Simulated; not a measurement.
**Ag: equation of state with PBEsol**

The system is Ag.

```xyz
2
Lattice="2.9300 0.0000 0.0000 -1.4650 2.5375 0.0000 0.0000 0.0000 4.7900" Properties=species:S:1:pos:R:3 pbc="T T T"
Ag    1.4650    0.8458    3.5925
Ag    0.0000    1.6916    1.1975
```

This isn't the form of Ag at room conditions, which is fcc.

```json
{
 "Program": "unnamed code",
 "Task": "equation of state",
 "Functional": "PBEsol",
 "Potentials or basis": "PseudoDojo stringent",
 "Cutoff": "1116 eV",
 "Density cutoff": "4463 eV",
 "k mesh": "10 × 10 × 6",
 "Occupations": "fermi-dirac, width 0.05 eV",
 "Spin": "no spin polarisation"
}
```

```
Equilibrium volume                        : 16.73 Å³/atom (rough: see the caveat)
Bulk modulus at fixed shape and positions : 117 GPa (rough)
```

Energy against volume, from the lowest point:
```
volume (Å³/atom)  energy (meV/atom)
          16.738               0.00
          17.094               2.77
          17.450              10.35
          17.806              22.10
          18.162              37.46
          18.518              55.95
          18.875              77.12
```

All runs of the series together: 20 s on 2 threads of Intel(R) Xeon(R) 6975P-C (Granite Rapids) (shared host).

Caveat: the minimum lies near or beyond the end of the volumes run; the cell was scaled at fixed shape and fractional positions, which overstates the stiffness of a crystal with free parameters, most of all of layers and chains.
